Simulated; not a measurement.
One input on several machines: PBE molecular dynamics, a 5×5×4 supercell of H4BrN (P-43m)

Program: an electronic-structure code. No other job shared the machine, and each run was timed once from launch to exit. Hardware: a node with four NVIDIA GB200 cards and 144 Grace (Neoverse V2) cores; a node with eight NVIDIA H100 80GB cards and 96 AMD EPYC 7R13 cores. Times and memory are rounded to two significant figures, and ratios are formed from the unrounded values. A row is a single run, so small differences between rows aren't established. System services beside the runs took up to 5 cores (rounded up). Precision is the program's default, which can work at lower precision in parts of a run. Card memory is the largest of readings taken every 0.4 s, so short peaks can be missed, and it isn't given for runs under about 3 s. It shows what a run took, which needn't be the least that it can run in: the program holds more work at once where threads and free memory allow.

Commands are shown without the flags for output files and display.

| Property | Result |
| --- | --- |
| atoms | 600 |
| valence electrons | 1600 |
| cell volume | 6400 Å³ |
| cutoff (chosen by the program) | 420 eV |
| k mesh | 1×1×1 |
| k points solved | 1 |
| symmetry operations used (translations within a supercell counted) | 1 |
| plane waves at Γ | 125133 |
| dense FFT grid | 135×135×108 |
| bands at the start | 1400 |
| spin | none |
| first density | atoms corrected by the program's trained network |

Input:

```yaml
crystal:
  lattice:
    - [20.000480, 0.000000, 0.000000]
    - [0.000000, 20.000480, 0.000000]
    - [0.000000, 0.000000, 16.000384]
  atoms:
    - { symbol: H, position: [0.029842, 0.029842, 0.212698] }
    - { symbol: H, position: [0.029842, 0.170158, 0.037303] }
    - { symbol: H, position: [0.170158, 0.029842, 0.037303] }
    # ... 596 more atoms, left out here ...
    - { symbol: "N", position: [0.800000, 0.800000, 0.750000] }
kpoints:
  mp_grid: { grid: [1, 1, 1] }
hamiltonian:
  xc: pbe
scf:
  occupations: { method: gaussian, width: 0.02 }
md: { ensemble: nvt_langevin, temperature: 1200, timestep: 1.0, n_steps: 30, initial_velocities: maxwell_boltzmann, seed: 1 }
```

```csv
machine share,command,wall time,SCF clock,outside it,CPU time,SCF iterations,steps logged,threads,the cards share,host memory (GiB),fullest card (GiB)
1 × GB200,dft run input.yaml --backend cuda --devices 1,47 s,45 s,1.7 s,5.6 min,259,31,72,,2.6,22
4 × H100,"dft run input.yaml --backend cuda --devices 0,1,2,3",56 s,52 s,4.3 s,6.7 min,259,31,48,"the one k point, in part",2.6,14
```

The SCF clock is the program's own. It runs from the start of the first SCF loop to the final result and holds forces, stress, later SCFs and response steps. Outside it lie start-up, exit and the set-up ahead of the first loop, which depends on the cell and the method.

SCF iterations are those that the program logged, summed over all steps and exchange cycles of a run; an SCF made in search of a lower state can go uncounted. Steps are those that the program logged, the start of a trajectory included. Runs at Γ alone can use real arithmetic, which is cheaper than at other k points. For molecular dynamics the program switches the space group off, so only time reversal reduces the mesh.

Where the cards share one k point, they share only part of the work.

The machines don't compute alike at the default precision: the logs show emulated matrix products on GB200.

The runs on cards also kept host threads busy (see the CPU time), so differences between cards can come from their hosts too.

Among these rows the slowest by wall time (4 × H100) takes 1.2 times as long as the fastest (1 × GB200).

Q: How long does the same input take on 1 × H100 (dft run input.yaml --backend cuda --devices 1)?

A: 73 s, in 259 SCF iterations, 1.6 times the time on 1 × GB200; peak host memory 2.1 GiB, 21 GiB on the fullest card.
